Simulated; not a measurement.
# HfPd (Pm-3m): a series of runs

The runs below take HfPd through band structure, with RPBE, revPBE, BLYP, r2SCAN.

Program: an electronic-structure code. These are calculated values, not measurements. Logs are shortened: lines on timing, memory, paths and dates and some standing lists are left out, and cuts for length are marked.

## 1. The structure

The structure is cubic, space group Pm-3m (No. 221). The conventional cell has a = 3.306 Å, b = 3.306 Å, c = 3.306 Å, α = 90.00°, β = 90.00°, γ = 90.00°. Hf (site symmetry m-3m) has 8 Pd at 2.86 Å as nearest neighbours. Pd (site symmetry m-3m) is surrounded by 8 Hf at 2.86 Å.

The cell comes from a database or a generator and needn't be the stable form of this composition.

## 2. Band structure, RPBE

Contents of input.yaml:

```yaml
crystal:
  lattice:
    - [3.30558441, 0.0, 0.0]
    - [0.0, 3.30558441, 0.0]
    - [0.0, 0.0, 3.30558441]
  atoms:
    - { symbol: Hf, position: [0.0, 0.0, 0.0] }
    - { symbol: Pd, position: [0.5, 0.5, 0.5] }
hamiltonian:
  xc: rpbe
  pseudopotentials: { kind: paw }
kpoints:
  mp_grid: { grid: [8, 8, 8] }
  band_path:
    path:
      - [[0.0, 0.0, 0.0], [0.0, 0.5, 0.0], [0.5, 0.5, 0.0], [0.0, 0.0, 0.0], [0.5, 0.5, 0.5], [0.0, 0.5, 0.0]]
      - [[0.5, 0.5, 0.0], [0.5, 0.5, 0.5]]
    npoints: 14
scf:
  occupations: { method: fermi_dirac, width: 0.05 }
  n_extra_bands: 6
output:
  forces: true
  stress: true
  eigenvalues: true
  fatbands: false
  write_density: true
  write_potential: true
  elf: true
  volumetric_format: npy
```

Potentials or basis: built-in PAW.

Started as:

```
$ dft run input.yaml --threads 2 --pin off --max-ram 5632MiB --backend cpu --events-out ev --progress --plain --runs-dir out
```

The log of the run:

```text
Warning: RAYON_NUM_THREADS=2 ignored (pool sized by the plan → 2); use --threads N
scf.n_extra_bands = 6 over 22 filled bands (N_el = 44.0): the run solves 28 bands
Engine: dft, x86_64-unknown-linux-gnu
Pseudopotentials: kind: paw
Pseudopotential: Hf, paw, valence charge 26, recommended cutoff 420 eV (normal), Hf.paw
Pseudopotential: Pd, paw, valence charge 18, recommended cutoff 420 eV (normal), Pd.paw
Functional definition: RPBE
  parameter kappa = 0.804
  parameter beta = 0.06672455060314922
  exchange = rpbe_x(kappa = kappa, mu = beta*pi^2/3)
  correlation = pbe_c(beta = beta)
Crystal: 2 atoms, lattice volume = 36.120 Å³
Basis set: ecut = 420 eV, 739 PW (Γ), exchange–correlation on 48×48×48 points (8 copies of the dense FFT grid, shifted against one another)
Bands: 28, of which v1, the nominal top of the filled ones, is band 22 counted from 1 (21 counted from 0)
Symmetry: 48 space group operations
Space group: Pm-3m (ITA 221), of the structure as read, at distance tolerance 3.3e-5 Å
k-points: 35 of 512
Non-local potential: Hf, projectors of the file, l = 0: 3, l = 1: 2, l = 2: 2, l = 3: 3
Non-local potential: Pd, projectors of the file, l = 0: 2, l = 1: 2, l = 2: 2, l = 3: 1
PAW form: soft (Blöchl's): semilocal exchange-correlation on the pseudo side does not see the compensation charge
PAW frozen core: Hf, regenerated for the run's functional, and the local potential with it (the file was generated under x = pbe(κ = 0.804, μ = 0.2195149727645171), c = pbe(β = 0.06672455060314922))
PAW frozen core: Pd, regenerated for the run's functional, and the local potential with it (the file was generated under x = pbe(κ = 0.804, μ = 0.2195149727645171), c = pbe(β = 0.06672455060314922))
PAW one-centre angular grid: Hf, 590 points (default); XC on 64 Gauss nodes
PAW one-centre angular grid: Pd, 590 points (default); XC on 64 Gauss nodes
Initial density: superposition of atomic densities (neutral atoms: chi_scale 0, normalization atom), corrected by the library's trained network
Initial wavefunctions: pseudopotential atomic-orbital guess
Functional: x = rpbe, c = pbe(β = 0.06672455060314922)
SCF iter   1: F=—  HF=-22715.529448 eV  |F-HF|=—  |Δ(HF+E_count)|=         —  Δρ=6.06e-3  dr2=2.11e-2  ethr=1.77e-3  ⟨swp⟩=5.7  Hψ=3885  notcnv=0  defer=3
preconditioner: auto → Kerker (q_TF=auto, 2.820 Å⁻¹)  [metal: Δε(μ)=0.113 eV  Ē_g=16.178 eV  σ=0.050 eV  W_gap=0.46  n_scr=18 (ndim 8)  ℏωp=36.0 eV  f_vac=0.000  D(μ)=1.23/eV (n_scr^D=6)]
SCF iter   2: F=—  HF=-22715.527619 eV  |F-HF|=—  |Δ(HF+E_count)|=   1.83e-3  Δρ=3.00e-3  dr2=5.98e-3  ethr=4.80e-5  ⟨swp⟩=1.3  Hψ=1270  notcnv=0  defer=9
SCF iter   3: F=—  HF=-22715.526833 eV  |F-HF|=—  |Δ(HF+E_count)|=   7.85e-4  Δρ=7.67e-4  dr2=3.21e-4  ethr=1.36e-5  ⟨swp⟩=1.4  Hψ=992  notcnv=0  defer=9
SCF iter   4: F=—  HF=-22715.526803 eV  |F-HF|=—  |Δ(HF+E_count)|=   3.07e-5  Δρ=3.42e-4  dr2=7.02e-5  ethr=7.29e-7  ⟨swp⟩=2.4  Hψ=1668  notcnv=0  defer=9
SCF iter   5: F=—  HF=-22715.526741 eV  |F-HF|=—  |Δ(HF+E_count)|=   6.18e-5  Δρ=1.12e-4  dr2=3.09e-6  ethr=1.59e-7  ⟨swp⟩=2.1  Hψ=1670  notcnv=0  defer=9
SCF iter   6: F=—  HF=-22715.526761 eV  |F-HF|=—  |Δ(HF+E_count)|=   1.98e-5  Δρ=2.12e-5  dr2=1.18e-7  ethr=7.03e-9  ⟨swp⟩=2.0  Hψ=1690  notcnv=0  defer=9
SCF iter   7: F=-22715.526761 eV  HF=-22715.526761 eV  |F-HF|=2.15e-9  |Δ(HF+E_count)|=   1.03e-8  Δρ=4.55e-6  dr2=4.44e-9  ethr=2.27e-10  ⟨swp⟩=10.9  Hψ=6605  notcnv=0
SCF 1 converged in 7 iterations: F = -22715.526761 eV  dr2 = 4.44e-9
NSCF: frozen V_eff on 86 k-points
SCF converged after 7 iterations
Free energy (F): -22715.526761 eV
Harris-Foulkes:  -22715.526761 eV  (|F-HF|=2.15e-9)
Internal energy: -22715.514390 eV  (E = F + TS)
E sigma→0 (E₀):  -22715.520576 eV
Entropy (-TS):   -0.012370 eV (-6.185 meV/atom)
Fermi energy:    21.150333 eV
--- Per-component energies (eV) ---
  E_band       = -77.980031
  E_kinetic    = 937.847343
  E_local      = -6677.699817  (includes V_loc(G=0)·N_el)
  E_nonlocal   = -1032.023758
  E_hartree    = 3038.660732
  E_xc         = -470.620919
  E_vxc        = -479.254089  (∫ρ·V_xc dr)
  E_paw        = -10696.634238  (= ΣΔE_a)
  E_vpaw       = 1095.828136  (= ΣTr[D̂ρ^β])
  E_aug_tail   = 0.000171  (compensation charges beyond the density's cutoff)
  E_ewald      = -7814.749086
  E_core_change = -0.294818  (= ΣΔE_core)
  E_smearing   = -0.012370  (= −TS)
  E_closure    = -0.000000  (closes the sum)
  Σ components = -22715.526761   (vs F -22715.526761, Δ=0.00e0)
--- Forces (eV/Å), atoms counted from 1 ---
  atom   1  Hf    -0.00000000     0.00000000     0.00000000
  atom   2  Pd     0.00000000    -0.00000000    -0.00000000
  max |Σ_I F_I| component: 2.83e-29 eV/Å
--- Stress (GPa, compression-positive) ---
        7.426862       0.000000       0.000000
        0.000000       7.426862       0.000000
        0.000000       0.000000       7.426862
  P = ⅓ Tr σ = 7.4269 GPa (74.269 kbar)
--- Band table (eV; the first three rows and the last of 35) ---
  k-point 0: bands = ["-63.9365", "-41.3695", "-29.6460", "-29.6460", "-29.6460", "-9.8754", "-9.8754", "-9.8754", "8.7065", "8.7065", "8.7065", "8.7118", "8.7118", "8.7118", "8.7292", "13.2310", "15.9664", "15.9664", "17.9781", "17.9781", "17.9781", "21.9978", "21.9978", "25.7167", "25.7167", "25.7167", "28.5165", "28.5165"]
  k-point 1: bands = ["-63.9363", "-41.3680", "-29.6496", "-29.6455", "-29.6455", "-9.9199", "-9.8729", "-9.8729", "8.7041", "8.7070", "8.7075", "8.7075", "8.7131", "8.7131", "8.7276", "13.5348", "16.0837", "16.1410", "17.9495", "17.9495", "18.0278", "21.7833", "22.0541", "24.7957", "24.7957", "25.6019", "27.5696", "29.7387"]
  k-point 2: bands = ["-63.9358", "-41.3642", "-29.6584", "-29.6446", "-29.6446", "-10.0258", "-9.8668", "-9.8668", "8.6958", "8.6985", "8.7073", "8.7073", "8.7191", "8.7191", "8.7235", "14.3853", "16.4033", "16.5583", "17.8876", "17.8876", "18.1528", "21.2329", "21.8937", "23.5200", "23.5200", "25.3234", "26.2884", "31.9140"]
  k-point 34: bands = ["-63.9326", "-41.3358", "-29.6678", "-29.6678", "-29.6678", "-10.1071", "-10.1071", "-10.1071", "8.6986", "8.6986", "8.6986", "8.7079", "8.7272", "8.7272", "8.7272", "17.0542", "17.0542", "17.0542", "19.0323", "19.0323", "19.1023", "19.1023", "19.1023", "26.1626", "26.7145", "26.7145", "28.9178", "28.9178"]
```

Run time: 0.96 s. Hardware: 2 threads of AMD EPYC 9R45 (Zen 5), shared host; peak memory 0.41 GiB.

Results:

- Free energy: -22715.5268 eV
- Pressure: 7.4 GPa
- Band gap on the k mesh: none (metal or under the smearing width)

Levels at the corners of the path, in eV from the Fermi level:
```csv
point,band 20,band 21,band 22,band 23,band 24,band 25
Γ,-3.17,-3.17,0.85,0.85,4.57,4.57
X,-3.33,-2.81,-0.89,-0.84,1.18,1.18
M,-2.16,-1.03,0.54,0.54,1.43,3.99
Γ,-3.17,-3.17,0.85,0.85,4.57,4.57
R,-2.12,-2.05,-2.05,-2.05,5.01,5.56
X,-3.33,-2.81,-0.89,-0.84,1.18,1.18
M,-2.16,-1.03,0.54,0.54,1.43,3.99
R,-2.12,-2.05,-2.05,-2.05,5.01,5.56
```

Caveat: spin-orbit coupling is left out, which moves the levels of the heavy elements; the PAW data sets come from PBE, with cores solved anew for the run's functional, which leaves a small shift of forces and pressure.

## 3. Band structure, revPBE

Changes to input.yaml since step 2:

```diff
@@ -9,3 +9,3 @@
 hamiltonian:
-  xc: rpbe
+  xc: revpbe
   pseudopotentials: { kind: paw }
@@ -26,5 +26 @@
   fatbands: false
-  write_density: true
-  write_potential: true
-  elf: true
-  volumetric_format: npy
```

Potentials or basis: built-in PAW.

Started as:

```
$ dft run input.yaml --threads 2 --pin off --max-ram 5632MiB --backend cpu --events-out ev --progress --plain --runs-dir out
```

Wall time 0.92 s (2 threads of AMD EPYC 9R45 (Zen 5), shared host); peak memory 0.4 GiB.

It converged, with:

* Free energy: -22709.7331 eV
* Pressure: 6.4 GPa
* Band gap on the k mesh: none (metal or under the smearing width)

Levels at the corners of the path, in eV from the Fermi level:
| point | band 18 | band 19 | band 20 | band 21 | band 22 | band 23 | band 24 | band 25 | band 26 | band 27 |
| --- | --- | --- | --- | --- | --- | --- | --- | --- | --- | --- |
| Γ | -5.18 | -3.17 | -3.17 | -3.17 | 0.85 | 0.85 | 4.56 | 4.56 | 4.56 | 7.37 |
| X | -4.14 | -3.33 | -3.33 | -2.80 | -0.89 | -0.84 | 1.18 | 1.18 | 3.77 | 5.47 |
| M | -4.08 | -4.08 | -2.16 | -1.03 | 0.54 | 0.54 | 1.43 | 3.99 | 3.99 | 5.38 |
| Γ | -5.18 | -3.17 | -3.17 | -3.17 | 0.85 | 0.85 | 4.56 | 4.56 | 4.56 | 7.37 |
| R | -4.09 | -2.11 | -2.11 | -2.05 | -2.05 | -2.05 | 5.00 | 5.56 | 5.56 | 7.78 |
| X | -4.14 | -3.33 | -3.33 | -2.80 | -0.89 | -0.84 | 1.18 | 1.18 | 3.77 | 5.47 |
| M | -4.08 | -4.08 | -2.16 | -1.03 | 0.54 | 0.54 | 1.43 | 3.99 | 3.99 | 5.38 |
| R | -4.09 | -2.11 | -2.11 | -2.05 | -2.05 | -2.05 | 5.00 | 5.56 | 5.56 | 7.78 |

Caveat: spin-orbit coupling is left out, which moves the levels of the heavy elements; the PAW data sets come from PBE, with cores solved anew for the run's functional, which leaves a small shift of forces and pressure.

## 4. Band structure, BLYP

Changes to input.yaml since step 3:

```diff
@@ -9,3 +9,3 @@
 hamiltonian:
-  xc: revpbe
+  xc: blyp
   pseudopotentials: { kind: paw }
```

Started as:

```
$ dft run input.yaml --threads 2 --pin off --max-ram 5632MiB --backend cpu --events-out ev --progress --plain --runs-dir out
```

Run time: 0.98 s. Hardware: 2 threads of AMD EPYC 9R45 (Zen 5), shared host; peak memory 0.4 GiB.

The run converged. Its results:

```
Free energy            : -22733.7808 eV
Pressure               : 9.9 GPa
Band gap on the k mesh : none (metal or under the smearing width)
```

Levels at the corners of the path, in eV from the Fermi level:
| point | band 19 | band 20 | band 21 | band 22 | band 23 | band 24 | band 25 | band 26 |
| --- | --- | --- | --- | --- | --- | --- | --- | --- |
| Γ | -3.23 | -3.23 | -3.23 | 0.78 | 0.78 | 4.37 | 4.37 | 4.37 |
| X | -3.36 | -3.36 | -2.85 | -0.91 | -0.86 | 1.07 | 1.07 | 3.57 |
| M | -4.12 | -2.21 | -1.11 | 0.75 | 0.75 | 1.37 | 3.86 | 3.86 |
| Γ | -3.23 | -3.23 | -3.23 | 0.78 | 0.78 | 4.37 | 4.37 | 4.37 |
| R | -2.17 | -2.17 | -2.03 | -2.03 | -2.03 | 4.79 | 5.30 | 5.30 |
| X | -3.36 | -3.36 | -2.85 | -0.91 | -0.86 | 1.07 | 1.07 | 3.57 |
| M | -4.12 | -2.21 | -1.11 | 0.75 | 0.75 | 1.37 | 3.86 | 3.86 |
| R | -2.17 | -2.17 | -2.03 | -2.03 | -2.03 | 4.79 | 5.30 | 5.30 |

Caveat: spin-orbit coupling is left out, which moves the levels of the heavy elements; the PAW data sets come from PBE, with cores solved anew for the run's functional, which leaves a small shift of forces and pressure.

## 5. Band structure, r2SCAN

Changes to input.yaml since step 4:

```diff
@@ -9,3 +9,3 @@
 hamiltonian:
-  xc: blyp
+  xc: r2scan
   pseudopotentials: { kind: paw }
@@ -25,2 +25,2 @@
   eigenvalues: true
-  fatbands: false
+  fatbands: true
```

Potentials or basis: built-in PAW.

Started as:

```
$ dft run input.yaml --threads 2 --pin off --max-ram 5632MiB --backend cpu --events-out ev --progress --plain --runs-dir out
```

The log of the run:

```text
Warning: RAYON_NUM_THREADS=2 ignored (pool sized by the plan → 2); use --threads N
scf.n_extra_bands = 6 over 22 filled bands (N_el = 44.0): the run solves 28 bands
Engine: dft, x86_64-unknown-linux-gnu
Pseudopotentials: kind: paw
Pseudopotential: Hf, paw, valence charge 26, recommended cutoff 500 eV (meta_gga), Hf.paw
Pseudopotential: Pd, paw, valence charge 18, recommended cutoff 500 eV (meta_gga), Pd.paw
Functional definition: r2SCAN
  parameter k0 = 0.174
  parameter k1 = 0.065
  parameter a1 = 4.9479
  exchange = r2scan_x(k0 = k0, k1 = k1, a1 = a1)
  correlation = r2scan_c
Crystal: 2 atoms, lattice volume = 36.120 Å³
Basis set: ecut = 500 eV, 925 PW (Γ), exchange–correlation on 100×100×100 points (64 copies of the dense FFT grid, shifted against one another)
Bands: 28, of which v1, the nominal top of the filled ones, is band 22 counted from 1 (21 counted from 0)
Symmetry: 48 space group operations
Space group: Pm-3m (ITA 221), of the structure as read, at distance tolerance 3.3e-5 Å
k-points: 35 of 512
Non-local potential: Hf, projectors of the file, l = 0: 3, l = 1: 2, l = 2: 2, l = 3: 3
Non-local potential: Pd, projectors of the file, l = 0: 2, l = 1: 2, l = 2: 2, l = 3: 1
PAW form: soft (Blöchl's): semilocal exchange-correlation on the pseudo side does not see the compensation charge
PAW frozen core: Hf, regenerated for the run's functional (the file was generated under x = pbe(κ = 0.804, μ = 0.2195149727645171), c = pbe(β = 0.06672455060314922))
[... 28 lines left out ...]
  E_local      = -6681.996832  (includes V_loc(G=0)·N_el)
  E_nonlocal   = -1033.809896
  E_hartree    = 3039.704981
  E_xc         = -444.522665
  E_vxc        = -528.111069  (∫ρ·V_xc dr)
  E_paw        = -10722.772391  (= ΣΔE_a)
  E_vpaw       = 1075.276249  (= ΣTr[D̂ρ^β])
  E_aug_tail   = 0.000109  (compensation charges beyond the density's cutoff)
  E_vtau       = 32.289785  (kinetic-family band-sum trace: ∫τ·v_τ [+ j·A + Jᵃ·Aᵃ] dr)
  E_ewald      = -7814.749086
  E_core_change = -0.130565  (= ΣΔE_core)
  E_smearing   = -0.008685  (= −TS)
  E_closure    = 0.000000  (closes the sum)
  Σ components = -22720.027040   (vs F -22720.027040, Δ=0.00e0)
--- Forces (eV/Å), atoms counted from 1 ---
  atom   1  Hf    -0.00000000     0.00000000    -0.00000000
  atom   2  Pd     0.00000000    -0.00000000     0.00000000
  max |Σ_I F_I| component: 5.17e-29 eV/Å
--- Stress (GPa, compression-positive) ---
        0.863205       0.000000       0.000000
       -0.000000       0.863205       0.000000
        0.000000       0.000000       0.863205
  P = ⅓ Tr σ = 0.8632 GPa (8.632 kbar)
--- Band table (eV; the first three rows and the last of 35) ---
  k-point 0: bands = ["-66.5831", "-43.3896", "-31.4466", "-31.4466", "-31.4466", "-11.2338", "-11.2338", "-11.2338", "8.2010", "8.2010", "8.2010", "8.2085", "8.2085", "8.2085", "8.2240", "12.6434", "15.5118", "15.5118", "17.6204", "17.6204", "17.6204", "21.9189", "21.9189", "25.7108", "25.7108", "25.7108", "28.6139", "28.6139"]
  k-point 1: bands = ["-66.5828", "-43.3880", "-31.4507", "-31.4461", "-31.4461", "-11.2797", "-11.2312", "-11.2312", "8.1984", "8.2022", "8.2022", "8.2036", "8.2097", "8.2097", "8.2222", "12.9603", "15.6333", "15.6906", "17.5876", "17.5876", "17.6711", "21.6973", "21.9663", "24.7570", "24.7570", "25.5945", "27.6587", "29.8846"]
  k-point 2: bands = ["-66.5823", "-43.3840", "-31.4606", "-31.4450", "-31.4450", "-11.3890", "-11.2249", "-11.2249", "8.1922", "8.1922", "8.2024", "8.2024", "8.2154", "8.2154", "8.2179", "13.8483", "15.9632", "16.1186", "17.5156", "17.5156", "17.7982", "21.1291", "21.7547", "23.4377", "23.4377", "25.3124", "26.3688", "32.1527"]
  k-point 34: bands = ["-66.5786", "-43.3537", "-31.4713", "-31.4713", "-31.4713", "-11.4707", "-11.4707", "-11.4707", "8.1957", "8.1957", "8.1957", "8.2013", "8.2227", "8.2227", "8.2227", "16.6121", "16.6121", "16.6121", "18.7202", "18.7202", "18.7852", "18.7852", "18.7852", "26.2352", "26.7675", "26.7675", "29.0597", "29.0597"]
```

fatbands.tsv:

```text
# ik	k_distance	band	e_minus_ef	hf0_l0_5S	hf0_l0_6S	hf0_l1_5P	hf0_l2_5D	hf0_l3_4F	pd1_l0_4S	pd1_l1_4P	pd1_l2_4D
# fermi_ev = 20.970842
# lock_threshold_ev = 1e-12
# [0, 0, 0] at k_distance = 0.000000
# [0, 0.5, 0] at k_distance = 0.950389
# [0.5, 0.5, 0] at k_distance = 1.900779
# [0, 0, 0] at k_distance = 3.244833
# [0.5, 0.5, 0.5] at k_distance = 4.890956
# [0, 0.5, 0] at k_distance = 6.235009
# [0.5, 0.5, 0] at k_distance = 6.235009
# [0.5, 0.5, 0.5] at k_distance = 7.185399
# jumps = 71
# n_points = 86
0	0.000000	0	-87.553897	0.000191	0.053763	0.000000	0.000000	0.000000	0.946027	0.000000	0.000000
0	0.000000	1	-64.360451	0.978101	0.021454	0.000000	0.000000	0.000000	0.000436	0.000000	0.000000
0	0.000000	2	-52.417434	0.000000	0.000000	0.000173	0.000000	0.000023	0.000000	0.999778	0.000000
0	0.000000	3	-52.417434	0.000000	0.000000	0.000173	0.000000	0.000023	0.000000	0.999778	0.000000
0	0.000000	4	-52.417434	0.000000	0.000000	0.000173	0.000000	0.000023	0.000000	0.999778	0.000000
0	0.000000	5	-32.204673	0.000000	0.000000	0.999721	0.000000	0.000020	0.000000	0.000173	0.000000
[... 2053 lines left out ...]
73	6.370779	14	-12.744389	0.000000	0.000000	0.000000	0.000004	0.999993	0.000000	0.000000	0.000000
73	6.370779	15	-5.711563	0.010335	0.072336	0.001330	0.169662	0.000021	0.000000	0.000000	0.746052
73
```

Wall time 2.2 s (2 threads of AMD EPYC 9R45 (Zen 5), shared host); peak memory 0.47 GiB.

Results:

| Quantity | Value |
| --- | --- |
| Free energy | -22720.0270 eV |
| Pressure | 0.9 GPa |
| Band gap on the k mesh | none (metal or under the smearing width) |

Levels at the corners of the path, in eV from the Fermi level:
```csv
point,band 19,band 20,band 21,band 22,band 23,band 24,band 25,band 26
Γ,-3.35,-3.35,-3.35,0.95,0.95,4.74,4.74,4.74
X,-3.54,-3.54,-2.98,-1.00,-0.79,1.24,1.24,3.94
M,-4.30,-2.29,-1.09,0.41,0.41,1.55,4.14,4.14
Γ,-3.35,-3.35,-3.35,0.95,0.95,4.74,4.74,4.74
R,-2.25,-2.25,-2.19,-2.19,-2.19,5.26,5.80,5.80
X,-3.54,-3.54,-2.98,-1.00,-0.79,1.24,1.24,3.94
M,-4.30,-2.29,-1.09,0.41,0.41,1.55,4.14,4.14
R,-2.25,-2.25,-2.19,-2.19,-2.19,5.26,5.80,5.80
```

Caveat: spin-orbit coupling is left out, which moves the levels of the heavy elements; the PAW data sets come from PBE, with cores solved anew for the run's functional, which leaves a small shift of forces and pressure.

## 6. The runs side by side

```csv
level,cutoff (eV),gap on the mesh (eV),pressure (GPa)
RPBE,420,none,7.4
revPBE,420,none,6.4
BLYP,420,none,9.9
r2SCAN,500,none,0.9
```

Alike in all rows: task band structure; potentials or basis built-in PAW; no spin polarisation; cell as given; k mesh 8 × 8 × 8; smearing fermi-dirac 0.05 eV.

Every run on the cell as given and a fine mesh finds a metal. The pressure there spans 0.9 GPa (r2SCAN) to 9.9 GPa (BLYP); a positive pressure means that this level wants a larger cell, a negative one a smaller.

Caveats: spin-orbit coupling is left out, which moves the levels of the heavy elements; the PAW data sets come from PBE, with cores solved anew for the run's functional, which leaves a small shift of forces and pressure.

Total energies depend on the potentials used, so only differences within one code and one set of settings carry meaning.
